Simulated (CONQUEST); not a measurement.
Crystal: HgS (Metacinnabar).

```
Hg S
1.0
     4.13778    0.00000    0.00000
     0.00000    4.13778    0.00000
     0.00000    0.00000    5.85170
Hg S
2 2
Direct
  0.49378 0.50311 0.50245
  0.99378 0.00311 0.00245
  0.00611 0.49929 0.24575
  0.50611 0.99929 0.74575
```

The cell isn't the ideal one: atoms moved at random, drawn with an rms of 0.05 Å.

Program: CONQUEST 1.3. Alike in all runs: task single point; level PBE; no spin polarisation; cell atoms moved at random, drawn with an rms of 0.05 Å. Hardware: 1 thread of Intel(R) Xeon(R) 6975P-C (Granite Rapids), on a shared host.

Order these runs on this cell by their wall time, lowest first.
A. potentials or basis PseudoDojo NC PBE, SZ, linear scaling with L range 14 bohr, grid cutoff 120 Ha; smearing none (density matrix without k points); solver linear scaling; SCF tolerance 1e-05
B. potentials or basis PseudoDojo NC PBE, SZ, linear scaling with L range 18 bohr, grid cutoff 120 Ha; smearing none (density matrix without k points); solver linear scaling; SCF tolerance 1e-05
C. potentials or basis PseudoDojo NC PBE, SZ, grid cutoff 120 Ha; k mesh 7 × 7 × 5; smearing fermi-dirac 0.05 eV; solver diagonalisation; SCF tolerance 1e-06

C (7.5 s), A (60 s), B (120 s).

Caveats: the atomic basis is small; the density matrix is cut off at a finite range, which raises the energy and shifts forces and pressure (some runs).
